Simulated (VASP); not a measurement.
GdB2:

```xyz
6
Lattice="1.6510 2.8596 0.0000 -4.9530 2.8596 0.0000 0.0000 0.0000 3.9460" Properties=species:S:1:pos:R:3 pbc="T T T"
Gd    0.0000    0.0000    0.0000
Gd   -1.6510    2.8596    0.0000
B     0.0000    1.9064    1.9730
B    -3.3020    1.9064    1.9730
B    -3.3020    3.8129    1.9730
B    -1.6510    0.9532    1.9730
```

The cell comes from a database or a generator and needn't be the stable form of this composition.

```yaml
Program: VASP 6.6.1
Task: relaxation of cell and atoms
Functional: revPBE
Dispersion: D3
Potentials_or_basis: VASP PAW PBE potentials, release 64 (Gd_3, B), 4f in core
Cutoff: 600 eV
k_mesh: 8 × 5 × 7
Occupations: fermi-dirac, width 0.1 eV
Spin: collinear spin, antiferromagnetic start
Starting_moments: "[7.0, -7.0, 0.0, 0.0, 0.0, 0.0] μB"
```

At the start: pressure -5.1 GPa; volume 12.42 Å³/atom.

Q: Where does the relaxation end?

A: Over 3 steps the energy falls by 6.9 meV/atom and the volume is 12.00 Å³/atom (-3.4 %); space group P6/mmm (No. 191, to 0.05 Å); moment 0.00 μB per cell.

Step by step:
```tsv
step	energy change (eV)	largest force (eV/Å)	pressure (GPa)	volume (Å³)
1	0.0000	0.0019	-5.07	74.52
2	-0.0224	0.0009	3.75	70.37
3	-0.0412	0.0006	0.00	72.00
```

Final structure:
```cif
data_structure
_symmetry_space_group_name_H-M 'P 1'
_symmetry_Int_Tables_number 1
_cell_length_a 3.2659
_cell_length_b 5.6574
_cell_length_c 3.8968
_cell_angle_alpha 90.000
_cell_angle_beta 90.000
_cell_angle_gamma 90.000
_cell_volume 72.00
loop_
_atom_site_label
_atom_site_type_symbol
_atom_site_fract_x
_atom_site_fract_y
_atom_site_fract_z
_atom_site_occupancy
Gd1 Gd 0.00000 0.00000 0.00000 1
Gd2 Gd 0.50000 0.50000 0.00000 1
B1 B 0.50000 0.16666 0.50000 1
B2 B 0.00000 0.66666 0.50000 1
B3 B 0.50000 0.83334 0.50000 1
B4 B 0.00000 0.33334 0.50000 1
```

Caveat: the PAW data sets were made with another functional, which shifts forces and pressure a little; pairwise dispersion overbinds metals, which lowers pressure and volume.

Run time: the revPBE+D3 cell relaxation behind this (6 atoms in its input) took 3.7 min (wall time) on one MPI rank of Intel Xeon 6975P-C (Granite Rapids). Command: `mpirun -np 1 vasp_std > vasp.out`. The host was shared with other jobs, which can slow a run.
